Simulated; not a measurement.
# CuTe (Pmmn)

The calculation used DFT r2SCAN, scalar-relativistic, plane waves, PAW.

Plane waves to 500 eV, a k mesh through Γ of 12×10×6 on the computed 4-atom cell and Gaussian smearing (0.10 eV); no spin polarisation.

The structure is relaxed at this level of theory with its symmetry kept. Whether it is the stable form of this composition wasn't checked.

It takes space group Pmmn (No. 59, orthorhombic). The conventional cell has a = 3.262 Å, b = 3.995 Å, c = 7.370 Å, α = 90.00°, β = 90.00°, γ = 90.00°. Cu (site symmetry mm2) is surrounded by 4 Te at 2.59 to 2.69 Å and 4 Cu at 2.62 Å. Around Te (site symmetry mm2) lie 4 Cu at 2.59 to 2.69 Å.

* Volume per atom: 24.02 Å³
* Formation energy from the elements' standard states (uncorrected): -0.084 eV/atom
* Generalised Kohn–Sham band gap: none (metal)
* Density of states at the Fermi level: 1.39 states/eV per cell
* Löwdin character within 0.5 eV of the Fermi level: Te 5p 71 %, Cu 3d 23 %
* Bader charges (e): Cu (2 in the cell) 0.17, Te (2 in the cell) -0.17

Spin-orbit coupling is left out, which matters for the bands of heavy elements. The cell holds layers, and where no dispersion correction was added their binding is poorly described.

Run times: 3 timed runs behind this took 11 s to 2.2 min of wall time each, on one thread (processor not recorded). Among them: r2SCAN single point, 2.2 min. Launch command of the longest: `dft run input.yaml --threads 1 --pin off --max-ram 2560MiB --backend cpu --events-out ev --progress --plain --runs-dir out`. The program was a development build.
